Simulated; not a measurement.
BeSe: stiffness from a series of strains

```
CELL_PARAMETERS angstrom
0.00000 2.53500 2.53500
2.53500 0.00000 2.53500
2.53500 2.53500 0.00000
ATOMIC_POSITIONS crystal
Be 0.00000 0.00000 0.00000
Se 0.75000 0.75000 0.75000
```

Atom numbers follow the list: Be1, Se2.

The cell is COD entry 9008837, as deposited and not checked against the literature; nothing was relaxed. It differs from other determinations.

All numbers below come from DFT, LDA, all-electron LAPW, scalar-relativistic.

Sampling and basis: a Γ-centred 10×10×10 k mesh, Fermi–Dirac smearing of 0.02 eV, basis error target 1 meV/atom, no spin polarisation.

The strain is applied along the Cartesian axes of the cell as listed (the other components stay zero). Fractional coordinates are held (clamped ions).

σ is the change of stress from the unstrained cell, whose pressure is 0.58 GPa (positive in compression); in σ tension is positive, so slopes are stress–strain coefficients at that pressure.

Only quantities that a quadratic follows smoothly over the whole series are listed; rougher ones are left out.

```tsv
εxx = εyy	σzz (GPa)	σxx (GPa)
-0.0200	-2.58	-4.35
0.0000	0.00	0.00
0.0100	1.12	1.91
0.0200	2.15	3.67
```

(1) Fit the series and read off the stiffness at zero strain.

(2) One run, at εxx = εyy = -0.0100, is withheld. Predict its row.

Results:

(1) Least-squares fits y = p0 + p1 x + p2 x² to the rows give σzz (GPa): p1 = 118, p2 = -530; σxx (GPa): p1 = 200, p2 = -840. So 2 C12 = 118 GPa and C11 + C12 = 200 GPa.

(2) The fits give -1.24, -2.09; the run gave -1.23, -2.08.

Time and hardware: 5 timed runs behind this (inputs of 2 atoms) took 8.5 to 14 s of wall time each (median 13 s), on one thread of Intel Xeon Platinum 8488C (Sapphire Rapids). Launch command: `dft run input.yaml --threads 1 --pin off --max-ram 3072MiB --backend cpu --events-out ev --progress --plain --runs-dir out`. The hosts were shared, so the times are rough. The program was a development build.
